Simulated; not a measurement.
Runs of the program on GeSe. It takes space group Fm-3m (No. 225, cubic). Conventional cell: a = 5.617 Å, b = 5.617 Å, c = 5.617 Å, α = 90.00°, β = 90.00°, γ = 90.00°. Se (site symmetry m-3m) is surrounded by 6 Ge at 2.81 Å. Ge (site symmetry m-3m) has 6 Se at 2.81 Å as nearest neighbours. Measurements of this composition are mostly on another form, of space group No. 62.

| task | level | potentials or basis | k mesh | cutoff (eV) | basis error allowed | mesh quality | gap on the mesh (eV) | pressure (GPa) |
| --- | --- | --- | --- | --- | --- | --- | --- | --- |
| single point | HSE06 | all-electron PAW datasets made for the crystal | 6 × 6 × 6 | 290 | - | not flagged | 0.14 | 0.1 |
| single point | HSE06 | all-electron PAW datasets made for the crystal | 4 × 4 × 4 | 290 | - | coarse | - | (b) |
| band structure | r2SCAN | all-electron LAPW, scalar-relativistic | 8 × 8 × 8 | 212 | 0.001 eV/atom | not flagged | 0.01 | 0.1 |
| single point | PBE | all-electron PAW datasets made for the crystal | 4 × 4 × 4 | 180 | - | coarse | - | 0.5 |
| single point | PBE0 | all-electron PAW datasets made for the crystal | 6 × 6 × 6 | 290 | - | not flagged | (a) | 0.4 |

Alike in all rows: no spin polarisation; cell as given; smearing fermi-dirac 0.05 eV.

Estimate the missing entries.

(a) 0.68; (b) -0.1.

Caveats: some runs use coarse meshes; the program warned that the printed levels may be off, so bands, gaps and densities of states are rough (some runs).

A k mesh can miss the band edges, and the runs leave out spin-orbit coupling on Ge, Se.

The runs don't all hold the same shells in valence.

Wall time of the runs with 2 atoms in the input: PBE single point, 2.7 s; r2SCAN band structure, 8.8 s; HSE06 single point (2 runs), 19 s to 2.5 min each; PBE0 single point, 2.7 min. They ran on one thread of AMD EPYC 7R43 (Zen 3) or Intel Xeon 6975P-C (Granite Rapids). Launch command: `dft run input.yaml --threads 1 --pin off --max-ram 3072MiB --backend cpu --events-out ev --progress --plain --runs-dir out`. Each time covers all that its run computed. The hosts were shared with other jobs. The program was a development build.
